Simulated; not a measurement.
Input and command of a calculation (plane waves; scalar-relativistic PAW potentials unless the input names others):

```yaml
crystal:
  lattice:
    - [2.8799338752, 0.0, 0.0]
    - [0.0, 2.8799338752, 0.0]
    - [0.0, 0.0, 25.1092623175]
  atoms:
    - { symbol: V, position: [0.5, 0.5, 0.3385204987] }
    - { symbol: "N", position: [0.0, 0.0, 0.3385204987] }
    - { symbol: V, position: [0.0, 0.0, 0.4196228722] }
    - { symbol: "N", position: [0.5, 0.5, 0.4196228722] }
    - { symbol: V, position: [0.5, 0.5, 0.5007724112] }
    - { symbol: "N", position: [0.0, 0.0, 0.5049814726] }
    - { symbol: V, position: [0.0, 0.0, 0.5956933549] }
    - { symbol: "N", position: [0.5, 0.5, 0.577266839] }
    - { symbol: F, position: [0.0, 0.5, 0.6524686716] }
basis:
  ecutwfc: 420
  precision: f64
kpoints:
  mp_grid: { grid: [7, 7, 1] }
hamiltonian:
  xc: pbesol
scf:
  occupations: { method: gaussian, width: 0.1 }
  mixing: { preconditioner: resta }
  eigensolver: { kind: davidson }
output:
  forces: true
  eigenvalues: true
efield:
  axis: 3
  dipole_correction: true
  ramp_width: 0.04
```

```bash
dft run input.yaml --threads 2 --pin off --max-ram 5120MiB --backend cpu --events-out ev --progress --plain --runs-dir out
```

Abridged log:
```
Basis set: ecut = 420 eV, 4055 PW (Γ), exchange–correlation on 40×40×360 points (8 copies of the dense FFT grid, shifted against one another)
Bands: 49, of which v1, the nominal top of the filled ones, is band 40 counted from 1 (39 counted from 0)
Symmetry: 4 space group operations
k-points: 16 of 49
SCF iter   1: F=—  HF=-13863.275354 eV  |F-HF|=—  |Δ(HF+E_count)|=         —  Δρ=2.47e-2  dr2=7.58e0  ethr=1.77e-3  p=-0.104 e·Å  D=-9.07e-2 V/Å  ΔV_dip=2.28 eV  dr2_dipole=2.83e0  V_vac-E_F(+/−)=6.14/3.86 eV  ⟨swp⟩=5.4  Hψ=3241  notcnv=0
efield: sawtooth ramp at fractional position 0.9755 (placed from the atoms, in the widest stretch of the axis that holds none; the zero of the levels goes with the place), width 0.0400; the density the first Hamiltonian is built on has a dipole p = -0.104 e·Å; the dipole correction subtracts the counter field D = -9.07e-2 V/Å, which shifts the + side's vacuum level by +2.28 eV against the − side's; the planar-averaged density in the ramp window peaks in size at 1.6e-5 e/Å³
SCF iter   2: F=—  HF=-14119.742999 eV  |F-HF|=—  |Δ(HF+E_count)|=    2.56e2  Δρ=5.26e-1  dr2=1.34e4  ethr=1.77e-3  p=-1.381 e·Å  D=-1.20e0 V/Å  ΔV_dip=30.13 eV  dr2_dipole=9.96e3  V_vac-E_F(+/−)=21.64/-8.49 eV  ⟨swp⟩=14.1  Hψ=4852  notcnv=0  κ⁻¹=1.0e0(r=1)
SCF iter   3: F=—  HF=-13865.090404 eV  |F-HF|=—  |Δ(HF+E_count)|=    2.55e2  Δρ=1.12e-1  dr2=1.25e2  ethr=1.77e-3  p=-0.065 e·Å  D=-5.63e-2 V/Å  ΔV_dip=1.41 eV  dr2_dipole=3.60e1  V_vac-E_F(+/−)=6.46/5.04 eV  ⟨swp⟩=10.8  Hψ=4868  notcnv=0  defer=1  κ⁻¹=6.4e-4(r=2)
SCF iter   4: F=—  HF=-13863.192202 eV  |F-HF|=—  |Δ(HF+E_count)|=    1.90e0  Δρ=1.64e-2  dr2=2.65e0  ethr=1.77e-3  p=-0.092 e·Å  D=-8.00e-2 V/Å  ΔV_dip=2.01 eV  dr2_dipole=7.41e-1  V_vac-E_F(+/−)=6.41/4.40 eV  ⟨swp⟩=6.4  Hψ=2360  notcnv=0  κ⁻¹=9.4e-6(r=3)
SCF iter   5: F=—  HF=-13863.172634 eV  |F-HF|=—  |Δ(HF+E_count)|=   1.96e-2  Δρ=1.27e-2  dr2=2.07e0  ethr=1.77e-3  p=-0.080 e·Å  D=-6.97e-2 V/Å  ΔV_dip=1.75 eV  dr2_dipole=8.90e-1  V_vac-E_F(+/−)=6.32/4.56 eV  ⟨swp⟩=2.2  Hψ=1572  notcnv=0  κ⁻¹=2.3e-6(r=4)
SCF iter   6: F=—  HF=-13863.149090 eV  |F-HF|=—  |Δ(HF+E_count)|=   2.35e-2  Δρ=6.43e-3  dr2=5.76e-1  ethr=1.77e-3  p=-0.071 e·Å  D=-6.14e-2 V/Å  ΔV_dip=1.54 eV  dr2_dipole=3.19e-1  V_vac-E_F(+/−)=6.48/4.93 eV  ⟨swp⟩=2.0  Hψ=1568  notcnv=0  κ⁻¹=6.3e-7(r=5)
SCF iter   7: F=—  HF=-13863.146604 eV  |F-HF|=—  |Δ(HF+E_count)|=   2.49e-3  Δρ=6.33e-3  dr2=7.25e-1  ethr=7.29e-4  p=-0.076 e·Å  D=-6.63e-2 V/Å  ΔV_dip=1.67 eV  dr2_dipole=3.52e-1  V_vac-E_F(+/−)=6.57/4.89 eV  ⟨swp⟩=2.7  Hψ=1581  notcnv=0  κ⁻¹=1.6e-7(r=6)
SCF iter   8: F=—  HF=-13863.144669 eV  |F-HF|=—  |Δ(HF+E_count)|=   1.94e-3  Δρ=4.15e-3  dr2=1.29e-1  ethr=7.29e-4  p=-0.066 e·Å  D=-5.75e-2 V/Å  ΔV_dip=1.44 eV  dr2_dipole=1.24e-3  V_vac-E_F(+/−)=6.73/5.27 eV  ⟨swp⟩=3.5  Hψ=1567  notcnv=0  κ⁻¹=4.5e-8(r=7)
   ...
SCF iter  15: F=—  HF=-13863.129331 eV  |F-HF|=—  |Δ(HF+E_count)|=   8.33e-7  Δρ=1.59e-4  dr2=5.57e-4  ethr=6.76e-7  p=-0.162 e·Å  D=-1.41e-1 V/Å  ΔV_dip=3.53 eV  dr2_dipole=2.55e-4  V_vac-E_F(+/−)=6.85/3.32 eV  ⟨swp⟩=4.7  Hψ=1581  notcnv=0  κ⁻¹=1.5e-5(r=8)
SCF iter  16: F=—  HF=-13863.129319 eV  |F-HF|=—  |Δ(HF+E_count)|=   1.24e-5  Δρ=1.32e-4  dr2=3.26e-4  ethr=6.76e-7  p=-0.163 e·Å  D=-1.41e-1 V/Å  ΔV_dip=3.55 eV  dr2_dipole=1.13e-4  V_vac-E_F(+/−)=6.86/3.31 eV  ⟨swp⟩=2.2  Hψ=1441  notcnv=0  κ⁻¹=5.0e-5(r=8)
SCF iter  17: F=—  HF=-13863.129326 eV  |F-HF|=—  |Δ(HF+E_count)|=   6.68e-6  Δρ=9.88e-5  dr2=2.75e-5  ethr=4.13e-7  p=-0.163 e·Å  D=-1.42e-1 V/Å  ΔV_dip=3.56 eV  dr2_dipole=2.85e-7  V_vac-E_F(+/−)=6.86/3.31 eV  ⟨swp⟩=3.4  Hψ=1466  notcnv=0  κ⁻¹=2.4e-5(r=8)
SCF iter  18: F=—  HF=-13863.129324 eV  |F-HF|=—  |Δ(HF+E_count)|=   1.58e-6  Δρ=4.08e-5  dr2=1.16e-5  ethr=3.48e-8  p=-0.163 e·Å  D=-1.41e-1 V/Å  ΔV_dip=3.55 eV  dr2_dipole=1.75e-6  V_vac-E_F(+/−)=6.86/3.31 eV  ⟨swp⟩=4.5  Hψ=1658  notcnv=0  κ⁻¹=1.0e-5(r=8)
SCF iter  19: F=—  HF=-13863.129324 eV  |F-HF|=—  |Δ(HF+E_count)|=   1.72e-7  Δρ=3.88e-5  dr2=1.31e-5  ethr=1.46e-8  p=-0.163 e·Å  D=-1.41e-1 V/Å  ΔV_dip=3.55 eV  dr2_dipole=3.47e-6  V_vac-E_F(+/−)=6.86/3.31 eV  ⟨swp⟩=2.2  Hψ=1440  notcnv=0  κ⁻¹=2.9e-6(r=8)
SCF iter  20: F=—  HF=-13863.129324 eV  |F-HF|=—  |Δ(HF+E_count)|=   1.69e-7  Δρ=1.31e-5  dr2=3.11e-6  ethr=1.46e-8  p=-0.163 e·Å  D=-1.41e-1 V/Å  ΔV_dip=3.55 eV  dr2_dipole=1.05e-6  V_vac-E_F(+/−)=6.86/3.31 eV  ⟨swp⟩=2.5  Hψ=1444  notcnv=0  κ⁻¹=2.1e-6(r=8)
SCF iter  21: F=—  HF=-13863.129325 eV  |F-HF|=—  |Δ(HF+E_count)|=   2.07e-7  Δρ=9.46e-6  dr2=4.30e-7  ethr=3.94e-9  p=-0.163 e·Å  D=-1.41e-1 V/Å  ΔV_dip=3.55 eV  dr2_dipole=4.06e-8  V_vac-E_F(+/−)=6.86/3.31 eV  ⟨swp⟩=3.2  Hψ=1464  notcnv=0  κ⁻¹=3.5e-6(r=8)
SCF iter  22: F=-13863.129325 eV  HF=-13863.129325 eV  |F-HF|=1.94e-8  |Δ(HF+E_count)|=   5.21e-9  Δρ=3.52e-6  dr2=3.88e-8  ethr=5.44e-10  p=-0.163 e·Å  D=-1.41e-1 V/Å  ΔV_dip=3.55 eV  dr2_dipole=4.02e-9  V_vac-E_F(+/−)=6.86/3.31 eV  ⟨swp⟩=4.6  Hψ=1559  notcnv=0
SCF 1 converged in 22 iterations: F = -13863.129325 eV  dr2 = 3.88e-8
  Residual-converged pass: ⟨swp⟩=4.7  Hψ=1923  notcnv=0  max |occ|·‖R‖ = 6.7e-6 eV (tolerance 6.7e-6 eV) dr2=4.81e-8  dr2_onsite=3.68e-9  max |Δocc| = 4.1e-9
SCF converged after 22 iterations
Stability not checked: this state was not tested for a lower state beside it, because the mixer in use, unlike msr1, does not test its closes by its own steps (another_mixer; see scf.mixing.algorithm and scf.lower_state_search)
Free energy (F): -13863.129325 eV
Harris-Foulkes:  -13863.129325 eV  (|F-HF|=1.94e-8)
Internal energy: -13863.080483 eV  (E = F + TS)
E sigma→0 (E₀):  -13863.104904 eV
Entropy (-TS):   -0.048842 eV (-5.427 meV/atom)
Fermi energy:    3.068911 eV
Dipole field:    D = -0.141195 V/Å  (p = -0.162501 e·Å, saw-weighted, corrected)
Work function:   Φ+ = 6.8593 eV   Φ− = 3.3140 eV
Levels:          The Fermi level and band energies are counted from a zero that moves with the ramp; work functions are not
--- Forces (eV/Å), atoms counted from 1 ---
  atom   1  V      0.00000000     0.00000000     2.72845448
  atom   2  N      0.00000000     0.00000000    -1.61532697
  atom   3  V      0.00000000     0.00000000     0.34193724
  atom   4  N      0.00000000     0.00000000    -1.38374925
  atom   5  V      0.00000000     0.00000000    -0.02331333
  atom   6  N      0.00000000     0.00000000    -0.03383546
  atom   7  V      0.00000000     0.00000000    -0.04079449
  atom   8  N      0.00000000     0.00000000     0.03699997
  atom   9  F      0.00000000     0.00000000    -0.01039446
```

Apart from outputs, empty bands and the relaxation, which only the reference makes, the input differs from a reference run on usual settings in scf.mixing.preconditioner: not typed → "resta"; scf.eigensolver.kind: not typed → "davidson"; basis.precision: not typed → "f64"; kpoints.mp_grid.grid: [10, 10, 1] → [7, 7, 1]. The reference, at the same geometry, ended its own course with largest force 2.679 eV/Å (on an atom or along a direction that it held fixed), no gap on the mesh. This run converged in 22 SCF iterations with an energy at zero smearing 4.03 meV/atom above the reference's, largest force 2.728 eV/Å, no gap on the mesh. Its k mesh is looser than usual, and the result moved.

The run took 7.6 s on 2 threads of AMD EPYC 9R45 96-Core Processor (Zen 5), with other jobs on the host, peak memory 0.52 GiB.